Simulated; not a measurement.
## SnS2 (Berndtite-2T): the effect of functional

The system is SnS2 (Berndtite-2T).

```
CELL_PARAMETERS angstrom
3.63900 0.00000 0.00000
-1.81950 3.15147 0.00000
0.00000 0.00000 5.86800
ATOMIC_POSITIONS crystal
Sn 0.00000 0.00000 0.00000
S 0.66667 0.33333 0.75000
S 0.33333 0.66667 0.25000
```

Alike in all runs:

| Property | Result |
| --- | --- |
| Program | unnamed code |
| Task | band structure |
| Potentials or basis | all-electron LAPW, scalar-relativistic |
| Basis error allowed | 0.002 eV/atom |
| k mesh | 8 × 8 × 5 |
| Occupations | fermi-dirac, width 0.05 eV |
| Spin | no spin polarisation |

```csv
functional,cutoff,gap on the mesh (eV),pressure (GPa)
PBE,218 eV (chosen from the basis error),?,?
LDA,219 eV (chosen from the basis error),1.28,-0.7
PBEsol,218 eV (chosen from the basis error),1.37,1.2
```

What does the run with functional PBE give?

gap on the mesh 1.47 eV; pressure 4.3 GPa.

Caveats: spin-orbit coupling is left out, which moves the levels of the heavy elements; this functional lacks dispersion, which binds the layers, so the pressure and a relaxed spacing across them are unreliable (some runs).

A k mesh can miss the band edges.

Wall times with 3 atoms in the input: PBE band structure, 11 s on 2 threads of Arm Neoverse V2; LDA band structure, 11 s on 2 threads of Arm Neoverse V1; PBEsol band structure, 12 s on 2 threads of Arm Neoverse V1. The times give a sense of scale, and aren't a controlled comparison. The hosts were shared with other jobs. The program was a development build.
